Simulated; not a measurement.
The cell is COD entry 9008917, as deposited and not checked against the literature; nothing was relaxed. It is an old determination, and later ones may differ.

An input for ScTe and the output that it gave: DFT, PBE, all-electron LAPW, scalar-relativistic.

Command: `dft run input.yaml --threads 1 --pin off --max-ram 3072MiB --backend cpu --events-out ev --progress --plain --runs-dir out` The run took about 150 s on 1 thread of a shared machine.

```yaml
crystal:
  lattice:
    - [4.1220014227, 0.0, 0.0]
    - [-2.0610007114, 3.5697579465, 0.0]
    - [0.0, 0.0, 6.735]
  atoms:
    - { symbol: Sc, position: [0.0, 0.0, 0.0] }
    - { symbol: Sc, position: [0.0, 0.0, 0.5] }
    - { symbol: Te, position: [0.3333333333, 0.6666666667, 0.25] }
    - { symbol: Te, position: [0.6666666667, 0.3333333333, 0.75] }
kpoints:
  mp_grid: { grid: [10, 10, 6] }
  band_path:
    path:
      - [0.0, 0.0, 0.0]
      - [0.5, 0.0, 0.0]
      - [0.3333333333, 0.3333333333, 0.0]
      - [0.0, 0.0, 0.0]
      - [0.0, 0.0, 0.5]
      - [0.5, 0.0, 0.5]
      - [0.3333333333, 0.3333333333, 0.5]
      - [0.0, 0.0, 0.5]
      - [0.5, 0.0, 0.5]
    npoints: 14
scf:
  occupations: { method: fermi_dirac, width: 0.03 }
hamiltonian:
  xc: pbe
  pseudopotentials: { kind: all_electron, lapw: { basis_error: 0.0005 } }
output:
  forces: true
  stress: true
  eigenvalues: true
  fatbands: true
  populations: true
  dos: { projected: true, de: 0.2, e_range: [-14, 8] }
```

The log:

```
Sc: projections on atomic orbitals take those of the free atom 1s2 2s2 2p6 3s2 3p6 3d1 4s2, of charge +0.00 (hamiltonian.pseudopotentials.projection_atoms)
Te: projections on atomic orbitals take those of the free atom 1s2 2s2 2p6 3s2 3p6 3d10 4s2 4p6 4d10 5s2 5p4, of charge +0.00 (hamiltonian.pseudopotentials.projection_atoms)
LAPW: plane waves up to 7.774 Å⁻¹, error target 5.0e-4 eV per atom; small_component_spin mean_spin; Sc in spheres of 1.430 Å, 11 of its electrons in bands, Dirac shells []; Te in spheres of 1.485 Å, 24 of its electrons in bands, Dirac shells []
Engine: dft
Pseudopotentials: kind: all_electron
Pseudopotential: Sc, LAPW, valence charge 11, Koelling and Harmon's equation, gaussian nucleus
Pseudopotential: Te, LAPW, valence charge 24, Koelling and Harmon's equation, gaussian nucleus
Functional definition: PBE
  parameter kappa = 0.804
  parameter beta = 0.06672455060314922
  exchange = pbe_x(kappa = kappa, mu = beta*pi^2/3)
  correlation = pbe_c(beta = beta)
Crystal: 4 atoms, lattice volume = 99.102 Å³
Basis set: ecut = 230.24034889429257 eV, 785 PW (Γ), exchange–correlation at level 2
Bands: 42, of which v1, the nominal top of the filled ones, is band 35 counted from 1 (34 counted from 0)
Symmetry: 24 space group operations
Space group: P63/mmc (ITA 194), of the structure as read, at distance tolerance 4.6e-5 Å
k-points: 56 of 600
Non-local potential: Sc, projectors of the file, none
Non-local potential: Te, projectors of the file, none
Initial density: superposition of atomic densities (chi_scale 0.1, normalization cell, long waves kept (reshape's long-wave potential 0.00 eV rms))
Initial wavefunctions: plane waves of lowest kinetic energy (no species holds an atomic orbital)
Functional: x = pbe(κ = 0.804, μ = 0.2195149727645171), c = pbe(β = 0.06672455060314922)
iter 1 solved again at ethr=6.49e-4 eV; its pass at ethr=1.00e-1 eV (dr2=4.54e-1 eV) is discarded
SCF iter   1: F=—  HF=-411364.629772 eV  |F-HF|=—  |Δ(HF+E_count)|=         —  Δρ=1.64e-2  dr2=4.58e-1  ethr=6.49e-4  ⟨swp⟩=2.4  Hψ=16213  notcnv=0
preconditioner: auto → Kerker (q_TF=auto, 2.575 Å⁻¹)  [metal: Δε(μ)=0.027 eV  Ē_g=6.873 eV  σ=0.030 eV  W_gap=0.22  n_scr=34 (ndim 8)  ℏωp=15.8 eV  f_vac=0.000  D(μ)=2.30/eV (n_scr^D=22)]
SCF iter   2: F=—  HF=-411364.553572 eV  |F-HF|=—  |Δ(HF+E_count)|=   7.62e-2  Δρ=1.17e-2  dr2=2.55e-1  ethr=6.49e-4  ⟨swp⟩=2.0  Hψ=7672  notcnv=0
SCF iter   3: F=—  HF=-411364.509627 eV  |F-HF|=—  |Δ(HF+E_count)|=   4.39e-2  Δρ=4.15e-3  dr2=3.82e-2  ethr=3.65e-4  ⟨swp⟩=2.1  Hψ=7675  notcnv=0
SCF iter   4: F=—  HF=-411364.501534 eV  |F-HF|=—  |Δ(HF+E_count)|=   8.09e-3  Δρ=2.14e-3  dr2=1.01e-2  ethr=5.46e-5  ⟨swp⟩=2.4  Hψ=7702  notcnv=0
SCF iter   5: F=—  HF=-411364.502178 eV  |F-HF|=—  |Δ(HF+E_count)|=         —  Δρ=9.83e-4  dr2=1.58e-3  ethr=1.44e-5  ⟨swp⟩=2.3  Hψ=7546  notcnv=0
the basis was enlarged: its passes take 719.0 KiB over the memory plan, 1 of 1 planned eigensolver slots
SCF iter   6: F=—  HF=-411364.501338 eV  |F-HF|=—  |Δ(HF+E_count)|=   8.40e-4  Δρ=4.70e-4  dr2=2.58e-4  ethr=2.26e-6  ⟨swp⟩=3.0  Hψ=7421  notcnv=0
SCF iter   7: F=—  HF=-411364.501557 eV  |F-HF|=—  |Δ(HF+E_count)|=   2.19e-4  Δρ=2.00e-4  dr2=5.69e-5  ethr=3.68e-7  ⟨swp⟩=3.0  Hψ=7537  notcnv=0
iter 8 solved again at ethr=2.68e-9 eV; its pass at ethr=8.13e-8 eV (dr2=1.87e-6 eV) is discarded
SCF iter   8: F=—  HF=-411364.501597 eV  |F-HF|=—  |Δ(HF+E_count)|=   4.00e-5  Δρ=3.49e-5  dr2=1.87e-6  ethr=2.68e-9  ⟨swp⟩=2.0  Hψ=12672  notcnv=0
SCF iter   9: F=—  HF=-411364.501597 eV  |F-HF|=—  |Δ(HF+E_count)|=   2.96e-8  Δρ=1.15e-5  dr2=2.67e-7  ethr=2.68e-9  ⟨swp⟩=2.2  Hψ=7329  notcnv=0
SCF iter  10: F=-411364.501597 eV  HF=-411364.501597 eV  |F-HF|=3.61e-9  |Δ(HF+E_count)|=   4.47e-8  Δρ=2.51e-6  dr2=1.12e-8  ethr=3.82e-10  ⟨swp⟩=2.8  Hψ=7400  notcnv=0
SCF 1 converged in 10 iterations: F = -411364.501597 eV  dr2 = 1.12e-8
NSCF: frozen V_eff on 113 k-points
SCF converged after 10 iterations
Free energy (F): -411364.501597 eV
Harris-Foulkes:  -411364.501597 eV  (|F-HF|=3.61e-9)
Internal energy: -411364.493964 eV  (E = F + TS)
E sigma→0 (E₀):  -411364.497781 eV
Entropy (-TS):   -0.007633 eV (-1.908 meV/atom)
Fermi energy:    13.705882 eV
--- Per-component energies (eV) ---
  E_band       = -2407.969146
  E_kinetic    = 432471.908220
  E_xc         = -11715.387326
  E_electrostatic = -832121.014858  (all electrons and nuclei)
  E_smearing   = -0.007633  (= −TS)
  E_closure    = 0.000000  (closes the sum)
  E_atoms      = -411344.459163  (free atoms, spherical and without spin; not in F)
  Σ components = -411364.501597   (vs F -411364.501597, Δ=0.00e0)
  Basis errors (estimates in eV, not in F): energy 1.4e-4 per atom: plane waves 1.2e-4 (6.5e-5 summed), levels above the bands 3.2e-35, relativity 1.3e-8, radial functions 1.9e-5, core shells 2.1e-7; eigenvalues (radial functions only) 5.9e-7; not estimated: angular momenta, meshes, grids; target (lapw.basis_error) 5.0e-4; muffin-tin radii Sc 1.430 Å, Te 1.485 Å
--- Forces (eV/Å), atoms counted from 1 ---
  atom   1  Sc    -0.00000000     0.00000000     0.00000000
  atom   2  Sc     0.00000000     0.00000000     0.00000000
  atom   3  Te     0.00000000     0.00000000     0.00000000
  atom   4  Te    -0.00000000     0.00000000     0.00000000
  max |Σ_I F_I| component: 1.45e-19 eV/Å
--- Stress (GPa, compression-positive) ---
        2.567711       0.000000       0.000000
        0.000000       2.567711       0.000000
        0.000000       0.000000       3.746560
  P = ⅓ Tr σ = 2.9607 GPa (29.607 kbar)
--- Band table (eV; the first three rows and the last of 56) ---
  k-point 0: bands = ["-146.5811", "-146.5811", "-96.6284", "-96.6284", "-96.6199", "-96.6199", "-96.6199", "-96.6199", "-36.5825", "-36.5679", "-23.9832", "-23.9832", "-23.9818", "-23.9818", "-23.9649", "-23.9649", "-23.9649", "-23.9641", "-23.9639", "-23.9639", "-15.2978", "-15.2978", "-15.2783", "-15.2783", "-15.2289", "-15.0474", "0.3483", "1.6269", "7.2658", "10.0962", "10.0962", "12.0977", "12.1313", "12.1313", "12.6584", "13.6795", "13.6795", "13.8211", "13.8211", "15.3525", "15.3525", "15.9183"]
  k-point 1: bands = ["-146.5811", "-146.5811", "-96.6284", "-96.6284", "-96.6199", "-96.6199", "-96.6199", "-96.6199", "-36.5815", "-36.5689", "-23.9831", "-23.9831", "-23.9819", "-23.9819", "-23.9649", "-23.9648", "-23.9648", "-23.9641", "-23.9639", "-23.9639", "-15.2965", "-15.2965", "-15.2796", "-15.2796", "-15.2169", "-15.0598", "0.4149", "1.5114", "7.5136", "10.1762", "10.1762", "11.3899", "11.8316", "11.8316", "13.0584", "13.7454", "13.7454", "14.1311", "14.1311", "15.2828", "15.2828", "15.5478"]
  k-point 2: bands = ["-146.5811", "-146.5811", "-96.6284", "-96.6284", "-96.6199", "-96.6199", "-96.6199", "-96.6199", "-36.5789", "-36.5716", "-23.9829", "-23.9829", "-23.9822", "-23.9822", "-23.9647", "-23.9646", "-23.9646", "-23.9643", "-23.9641", "-23.9641", "-15.2930", "-15.2930", "-15.2832", "-15.2832", "-15.1841", "-15.0934", "0.6065", "1.2280", "8.1890", "10.2751", "10.4130", "10.4130", "11.2931", "11.2931", "13.5724", "13.9334", "13.9334", "14.4101", "14.4101", "14.8773", "15.4484", "15.4484"]
  k-point 55: bands = ["-146.5811", "-146.5811", "-96.6284", "-96.6284", "-96.6199", "-96.6199", "-96.6199", "-96.6199", "-36.5732", "-36.5732", "-23.9838", "-23.9838", "-23.9825", "-23.9825", "-23.9627", "-23.9627", "-23.9625", "-23.9625", "-23.9617", "-23.9617", "-15.3191", "-15.3191", "-15.3111", "-15.3111", "-15.1262", "-15.1262", "1.6853", "1.6853", "8.2579", "8.2579", "8.9915", "8.9915", "10.1501", "10.1501", "13.9248", "13.9248", "14.6475", "14.6475", "15.2146", "15.2146", "15.5406", "15.5406"]
--- Löwdin populations: 4 sites ---
  site symbol       q [e]
     0     Sc     20.5643
     1     Sc     20.5643
     2     Te     52.3084
     3     Te     52.3084
  spilling = 0.001744 (of n_electrons = 146.000000)
```
